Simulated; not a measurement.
The system is Ta2O5.

```xyz
7
Lattice="3.4008 0.0000 0.0000 -0.0081 3.8602 0.0000 -0.6999 -0.1083 8.1817" Properties=species:S:1:pos:R:3 pbc="T T T"
Ta    1.3540    3.7874    4.4039
Ta    2.3994   -0.0731    8.0193
O     1.4317   -0.0825    6.3326
O     3.0336    3.7603    3.5191
O     1.5357    0.0221    0.8299
O     1.2914    1.8456    4.4828
O     2.6993    1.8519    7.8392
```

The cell comes from a database or a generator and needn't be the stable form of this composition.

Base run:

* Program: an electronic-structure code
* Functional: r2SCAN
* Potentials or basis: built-in PAW
* Cutoff: 500 eV
* Density cutoff: 2000 eV
* k mesh: 8 × 7 × 4
* Occupations: fermi-dirac, width 0.05 eV
* Spin: spin-orbit coupling, no magnetisation

Its results: band gap on the k mesh 2.98 eV, indirect (least direct gap 3.31 eV); pressure -5.7 GPa; largest force 0.500 eV/Å.

Problem. The run is repeated on the same cell with these changes: spin from spin-orbit coupling, no magnetisation to no spin polarisation; potential files from those of the base run to others of the same set. What comes out?

Solution. Band gap on the k mesh 3.05 eV, indirect (least direct gap 3.35 eV); pressure -5.5 GPa; largest force 0.481 eV/Å.

Spin-orbit coupling splits the band edges, which narrows the gap.

Caveats: the PAW data sets come from PBE, with cores solved anew for the run's functional, which leaves a small shift of forces and pressure; spin-orbit coupling is left out, which moves the levels of the heavy elements (some runs).

Not every run made on this cell is shown here.

Wall time of the runs with 7 atoms in the input: r2SCAN band structure, 37 s on 4 threads of Arm Neoverse V2; r2SCAN band structure with spin-orbit coupling, 3.5 min on 4 threads of Arm Neoverse V1. Launch command: `dft run input.yaml --threads 4 --pin off --max-ram 11264MiB --backend cpu --events-out ev --progress --plain --runs-dir out`. The times give a sense of scale, and aren't a controlled comparison. The hosts were shared with other jobs. The program was a development build.
